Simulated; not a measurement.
The cell is TaNO (C2/m) from a database structure; cell and atoms were relaxed with r2SCAN. The symmetry is C2/m (No. 12, monoclinic); conventional cell a = 13.062 Å, b = 3.857 Å, c = 6.722 Å, β = 107.7°, 13.44 Å³ an atom. Ta has 3 O at 1.92–1.97 Å and 3 N at 1.95–2.21 Å; Ta has 4 N at 1.91–2.21 Å and 2 O at 1.91–2.34 Å; N has 4 Ta at 2.04–2.21 Å; N has 3 Ta at 1.91–2.21 Å; O has 2 Ta at 1.91–1.92 Å; O has 3 Ta at 1.97–2.34 Å.

```
CELL_PARAMETERS angstrom
6.53124 -1.92845 -0.00158
6.53124 1.92845 -0.00158
-2.04001 0.00000 6.40495
ATOMIC_POSITIONS crystal
Ta 0.60229 0.60229 0.20781
Ta 0.39771 0.39771 0.79219
Ta 0.31145 0.31145 0.19509
Ta 0.68855 0.68855 0.80491
N 0.75860 0.75860 0.14763
N 0.24140 0.24140 0.85237
N 0.44574 0.44574 0.13697
N 0.55426 0.55426 0.86303
O 0.64028 0.64028 0.50648
O 0.35972 0.35972 0.49352
O 0.86494 0.86494 0.78924
O 0.13506 0.13506 0.21076
```

3 runs of the program on this cell differ in the functional (and in the settings that go with it). Levels are in eV from each run's valence top; v1 is the last filled band, c1 the first empty one.

Run A, mean stress -1.1 GPa (compression positive):
```
point     v2     v1    c1    c2
    Γ  -0.83  -0.30  4.32  4.59
    C  -0.72  -0.10  4.33  5.31
   Y₂  -0.22  -0.19  4.20  4.80
   M₂  -0.48  -0.23  4.42  4.86
    D  -0.83  -0.17  4.66  5.15
    A  -0.90  -0.27  4.17  4.60
```

Run B, mean stress 0.0 GPa (compression positive):
```
point     v2     v1    c1    c2
    Γ  -0.77  -0.29  2.81  3.02
    C  -0.62  -0.11  2.84  3.71
   Y₂  -0.21  -0.21  2.67  3.20
   M₂  -0.46  -0.26  2.92  3.26
    D  -0.74  -0.18  3.14  3.54
    A  -0.82  -0.24  2.70  3.03
```

Run C, mean stress -1.1 GPa (compression positive):
```
point     v2     v1    c1    c2
    Γ  -0.81  -0.29  3.59  3.86
    C  -0.70  -0.09  3.62  4.57
   Y₂  -0.21  -0.18  3.47  4.07
   M₂  -0.47  -0.23  3.70  4.12
    D  -0.81  -0.16  3.94  4.42
    A  -0.88  -0.26  3.45  3.87
```

Q: Match the runs to r2SCAN, HSE06, PBE0.

A: A is PBE0, B is r2SCAN, C is HSE06. In order of the gap: r2SCAN 2.64, HSE06 3.40, PBE0 4.12 eV. The stress vanishes for r2SCAN, which relaxed the cell.

No spin polarisation and no zero-point or thermal motion.

No spin-orbit coupling is included; it can move band edges with weight on the heavy atoms by tenths of an eV.

The program warns that its thresholds are loose for a hybrid's stress.

The meshes of the hybrids are coarse, so their gaps aren't converged to the digits shown.

Wall time of the runs with 12 atoms in the input: PBE relaxation, 16 s; r2SCAN single point, 17 s; PBE band structure, 18 s; r2SCAN relaxation, 31 s; PBE0 single point, 47 s; HSE06 single point, 69 s. They ran on one NVIDIA H100 GPU, with 2 threads of AMD EPYC 7R13 (Zen 3). Each time covers all that its run computed. The hosts were shared, so the times are rough. The program was a development build.
